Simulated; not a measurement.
Atomic volumes across the Yb–Sn system

All numbers below come from an electronic-structure code, DFT PBE, scalar-relativistic, plane waves, PAW. Settings: cutoff 420 eV, Γ-centred meshes spaced at most about 0.3 Å⁻¹, and about 0.25 Å⁻¹ or finer for metals (2π included), Gaussian smearing. No spin polarisation.

These are the lowest structures computed at each composition that lie within 60 meV/atom of the hull of the phases computed. Energies over the elements count from the elements' standard structures at the same level, with no fitted energy shifts. The references include grey tin.

| phase | form | source | x(Sn) | ΔE_f (eV/atom) | V (Å³/atom) |
| --- | --- | --- | --- | --- | --- |
| Yb2Sn | Ni2In type, P6_3/mmc | COD | 0.333 | -0.60 | 28.67 |
| Yb5Sn3 | I4/mcm | Materials Project | 0.375 | -0.60 | ? |
| Yb5Sn4 | Pnma | Materials Project | 0.444 | -0.63 | 29.34 |
| YbSn | CuAu (L1_0) type, P4/mmm | COD | 0.500 | -0.62 | 27.03 |
| Yb3Sn5 | Cmcm | COD | 0.625 | -0.52 | 27.02 |
| YbSn3 | Cu3Au (L1_2) type, Pm-3m | COD | 0.750 | -0.42 | 26.36 |

Problem. Fit volume against composition (a straight line in the spirit of Zen's rule, through the compounds alone) and estimate the volume per atom of Yb5Sn3.

Solution. Over the 5 rows the mean fraction of Sn is 0.53040 and the mean volume is 27.684 Å³/atom. The sums of products of deviations are S_xx = 0.1045 and S_xy = -0.6714, so the slope is -0.6714/0.1045 = -6.425 (r = -0.82, rms misfit 0.64 Å³/atom). At 0.375 the line gives 27.684 + (-6.425) × (0.375 − 0.53040) = 28.68 Å³/atom. The computed value is 30.09 Å³/atom, so the line is off by -1.41 Å³/atom, more than the largest miss among the fitted rows (1.10 Å³/atom). The rows follow the line poorly, so composition alone is a weak guide to volume here. Its cell: I4/mcm (No. 140), a = 8.037 Å, c = 14.910 Å.

The 4f shell of Yb is treated without a Hubbard U.

Some types were kept out of the candidates beforehand, so the set may lack a known form.
